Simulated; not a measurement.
**Magnetic orders of NiAs$_{2}$O$_{6}$**

All numbers below come from DFT PBE, scalar-relativistic, plane waves, PAW.

```cif
data_structure
_symmetry_space_group_name_H-M 'P 1'
_symmetry_Int_Tables_number 1
_cell_length_a 4.7761
_cell_length_b 4.7761
_cell_length_c 4.4201
_cell_angle_alpha 90.000
_cell_angle_beta 90.000
_cell_angle_gamma 120.000
_cell_volume 87.32
loop_
_atom_site_label
_atom_site_type_symbol
_atom_site_fract_x
_atom_site_fract_y
_atom_site_fract_z
_atom_site_occupancy
Ni1 Ni 0.00000 0.00000 0.00000 1
As1 As 0.33333 0.66667 0.50000 1
As2 As 0.66667 0.33333 0.50000 1
O1 O 0.36123 0.36123 0.72796 1
O2 O 0.63877 0.00000 0.72796 1
O3 O 0.00000 0.63877 0.72796 1
O4 O 0.36123 0.00000 0.27204 1
O5 O 0.00000 0.36123 0.27204 1
O6 O 0.63877 0.63877 0.27204 1
```

```
plane-wave cutoff                               : 420 eV
Γ-centred k-mesh                                : 6×6×6
occupation rule                                 : Gaussian smearing, 0.02 eV
list of starting moments (μB, in atom order)    : 2 0 0 0 0 0 0 0 0
check for lower electronic states after the SCF : on
```

All runs keep this geometry, which isn't relaxed for the lowest state (largest force there 0.483 eV/Å, pressure 9.1 GPa) and needn't be a stable compound; relaxing each order can shift differences of a few meV. The large starts are 3.5 0 0 0 0 0 0 0 0 μB. The small starts are 0.5 0 0 0 0 0 0 0 0 μB. No Hubbard U is used, and semilocal functionals often make open-shell oxides metallic. Site moments are spin moments in atom-centred spheres that scale with the neighbour distance. The states are those that the runs reached from these starts; a lower one can exist. No antiferromagnetic start is among these.

```json
{"start": "no spin", "ends": "non-magnetic", "energy above lowest (meV/atom)": "101", "site moments (μB)": "none over 0.05", "gap on mesh (eV)": "metal", "P (GPa)": "9.1"}
{"start": "ferromagnetic", "ends": "ferromagnetic", "energy above lowest (meV/atom)": "0.00", "site moments (μB)": "Ni +1.62, O +0.05 (×6)", "gap on mesh (eV)": "1.28", "P (GPa)": "9.1"}
{"start": "large parallel starting moments", "ends": "ferromagnetic", "energy above lowest (meV/atom)": "0.00", "site moments (μB)": "Ni +1.62, O +0.05 (×6)", "gap on mesh (eV)": "1.28", "P (GPa)": "9.1"}
{"start": "small parallel starting moments", "ends": "ferromagnetic", "energy above lowest (meV/atom)": "0.00", "site moments (μB)": "Ni +1.62, O +0.05 (×6)", "gap on mesh (eV)": "1.28", "P (GPa)": "9.1"}
```

Cost: 4 runs of about 1.2 core-minutes in all, on AMD EPYC 7B13 (Zen 3) (shared hosts).